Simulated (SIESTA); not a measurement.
**TaRu: equation of state with LDA**

TaRu:

```
CELL_PARAMETERS angstrom
3.18700 0.00000 0.00000
0.00000 3.18700 0.00000
0.00000 0.00000 3.18700
ATOMIC_POSITIONS crystal
Ta 0.50000 0.50000 0.50000
Ru 0.00000 0.00000 0.00000
```

```json
{
  "Program": "SIESTA 5.4.2",
  "Task": "equation of state",
  "Functional": "LDA",
  "Potentials or basis": "PseudoDojo 0.4 standard (LDA files)",
  "Basis": "DZP (energy shift 0.003 Ry; two zetas on semicore shells)",
  "Grid cutoff": "800 Ry",
  "Energy shift": "0.003 Ry",
  "k mesh": "8 × 8 × 8",
  "Occupations": "fermi-dirac, width 0.05 eV",
  "Spin": "no spin polarisation"
}
```

```json
{
  "Equilibrium volume": "15.26 Å³/atom (rough: see the caveat)",
  "Bulk modulus": "293 GPa (rough)"
}
```

Energy against volume, from the lowest point:
| volume (Å³/atom) | energy (meV/atom) |
| --- | --- |
| 15.214 | 0.00 |
| 15.538 | 4.40 |
| 15.861 | 20.20 |
| 16.185 | 46.15 |
| 16.509 | 81.25 |
| 16.833 | 124.46 |
| 17.156 | 174.92 |

All runs of the series together: 11 min on 1 thread of Arm Neoverse V1, on a shared host.

Caveat: the minimum lies near or beyond the end of the volumes run; short orbitals over semicore shells can move pressures by several GPa; the basis of atomic orbitals isn't converged, which shifts pressures, moduli and gaps. Spin-orbit coupling is left out, which matters for the levels of Ta.
